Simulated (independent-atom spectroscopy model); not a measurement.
Simulated for a thin foil from relativistic binary-encounter-Bethe cross sections with tabulated yields, Coster-Kronig feeding and branching; no absorption or detector response. Only a fixed set of main lines is modelled (Kα, Kβ; from Sc Lℓ, Lη, Lα, Lβ1-4,6,15, Lγ1-3; from Gd Mα and Mβ, which are rough), and Siegbahn partners within 80 eV are merged at their weighted mean. Lines under 0.5 % are left out. Conditions: 300 keV beam, spectrum up to 20 keV.

Problem. Every element of the compound shows at least one peak. Which elements are present, and in what ratio?

```csv
energy (keV),relative intensity
2.270,100.0
2.307,57.7
2.362,52.5
2.464,3.6
3.188,0.84
3.604,22.3
3.844,9.8
3.915,3.8
4.101,2.8
4.349,1.3
4.600,0.76
8.953,3.5
10.172,6.8
10.268,60.3
10.994,0.64
11.812,0.86
11.931,3.1
12.213,23.6
12.269,12.8
12.390,3.4
14.291,4.8
14.625,0.78
14.738,0.95
```

In this model the signal per atom, relative to the largest, is 1.00 for the peak at 2.270, 0.577 for the peak at 2.307, 0.670 for the peak at 3.604.

Solution. Tl₃SbS₃. Assignments: 2.270 Tl Mα1,2, 2.307 S Kα1,2, 2.362 Tl Mβ, 2.464 S Kβ1,3, 3.188 Sb Lℓ, 3.604 Sb Lα1,2, 3.844 Sb Lβ1, 3.915 Sb Lβ3,4, 4.101 Sb Lβ2,15, 4.349 Sb Lγ1, 4.600 Sb Lγ2,3, 8.953 Tl Lℓ, 10.172 Tl Lα2, 10.268 Tl Lα1, 10.994 Tl Lη, 11.812 Tl Lβ6, 11.931 Tl Lβ4, 12.213 Tl Lβ1, 12.269 Tl Lβ2,15, 12.390 Tl Lβ3, 14.291 Tl Lγ1, 14.625 Tl Lγ2, 14.738 Tl Lγ3. Intensity over signal per atom gives Tl 100.0/1.00 ≈ 100, S 57.7/0.577 ≈ 100, Sb 22.3/0.670 ≈ 33, in the ratio 3 : 3 : 1.
